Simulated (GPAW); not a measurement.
# KCaF3 in GPAW: convergence with k mesh

Crystal: KCaF3.

```
Ca K F
1.0
     4.48173    0.00000    0.00000
     0.00000    4.48173    0.00000
     0.00000    0.00000    4.48173
Ca K F
1 1 3
Direct
  0.00000 0.00000 0.00000
  0.50000 0.50000 0.50000
  0.50000 0.00000 0.00000
  0.00000 0.00000 0.50000
  0.00000 0.50000 0.00000
```

The cell comes from a database or a generator and needn't be the stable form of this composition.

| Quantity | Value |
| --- | --- |
| Program | GPAW 26.7.0 |
| Task | convergence study |
| Functional | PBE |
| Potentials or basis | GPAW PAW data sets (gpaw-data 1.2.1) |
| Cutoff | 800 eV |
| Basis | pw |
| k mesh | 2 × 2 × 2 |
| Occupations | fermi-dirac, width 0.05 eV |
| Spin | no spin polarisation |

These are the settings of the first run; the series varies k mesh, with any setting tied to it.

Hardware: 1 thread of Arm Neoverse V2, with other jobs on the host.

Question: The values tried are 2 × 2 × 2, 3 × 3 × 3, 4 × 4 × 4, 5 × 5 × 5, 6 × 6 × 6, 7 × 7 × 7, 8 × 8 × 8, loosest first. From which on does the pressure stay within 0.1 GPa of the tightest run that finished?

Answer: From 3 × 3 × 3 on.

```csv
k mesh,"energy less the tightest run, at zero smearing (meV/atom)",pressure (GPa),gap on the mesh (eV),SCF cycles,CPU time (s),peak memory (GiB)
2 × 2 × 2,11.70,-0.72,6.126,10,12,0.19
3 × 3 × 3,0.90,-0.97,6.236,10,11,0.19
4 × 4 × 4,-0.13,-0.99,6.140,10,24,0.21
5 × 5 × 5,-0.08,-0.99,6.177,10,24,0.21
6 × 6 × 6,0.07,-0.99,6.140,10,45,0.25
7 × 7 × 7,0.02,-0.99,6.159,10,45,0.25
8 × 8 × 8,0.00,-0.99,6.140,10,77,0.3
```

Against the tightest run, the energy stays within 1 meV/atom from 3 × 3 × 3 on. Not settled before the last step: the gap on the mesh (to 0.01 eV). Meshes of other sizes hit other points, so gaps and Fermi surfaces needn't settle smoothly. The tightest run that finished is the yardstick and may itself not be fully converged.
